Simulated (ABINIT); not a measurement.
Nb2CS2:

```
CELL_PARAMETERS angstrom
3.26900 0.00000 0.00000
-1.63450 2.83104 0.00000
0.00000 0.00000 8.54700
ATOMIC_POSITIONS crystal
Nb 0.66667 0.33333 0.85900
Nb 0.33333 0.66667 0.14100
S 0.66667 0.33333 0.33300
S 0.33333 0.66667 0.66700
C 0.00000 0.00000 0.00000
```

- Program: ABINIT 10.8.3 (patched build)
- Task: single point
- Functional: PBE
- Potentials or basis: JTH PAW PBE v2.0
- Cutoff: 544 eV
- k mesh: 9 × 9 × 3
- Occupations: fermi-dirac, width 0.05 eV
- Spin: no spin polarisation

On this cell: pressure 0.5 GPa; largest force 0.283 eV/Å; band gap on the k mesh none (metal or under the smearing width).

The same run follows on a disturbed copy (atoms moved at random, drawn with an rms of 0.05 Å):

```
CELL_PARAMETERS angstrom
3.26900 0.00000 0.00000
-1.63450 2.83104 0.00000
0.00000 0.00000 8.54700
ATOMIC_POSITIONS crystal
Nb 0.68429 0.35502 0.85921
Nb 0.33216 0.67615 0.13941
S 0.66359 0.33273 0.33668
S 0.33870 0.67773 0.67025
C 0.98915 0.99355 0.99766
```

Question: What changes?

Answer: The energy (extrapolated to zero smearing) moves by +11.4 meV/atom; pressure 0.8 GPa; largest force 0.965 eV/Å; band gap on the k mesh none (metal or under the smearing width).

Forces on the atoms (eV/Å):
```
Nb  -0.383 -0.681  0.286
Nb   0.025 -0.335  0.276
S   -0.039  0.112 -0.706
S    0.066  0.070 -0.211
C    0.331  0.833  0.356
```

Stress tensor (GPa, compression positive):
```
0.82 0.06 0.35
0.06 1.24 0.98
0.35 0.98 0.30
```

Caveats: this functional lacks dispersion, which binds the layers, so the pressure and a relaxed spacing across them are unreliable (some runs).

Of two timed runs behind this (PBE single point; inputs of 5 atoms), the shorter took 91 s of wall time and the longer 5.6 min, on one thread of Arm Neoverse V1. Launch command: `abinit run.abi > log 2>&1`. The hosts were shared, so the times are rough.
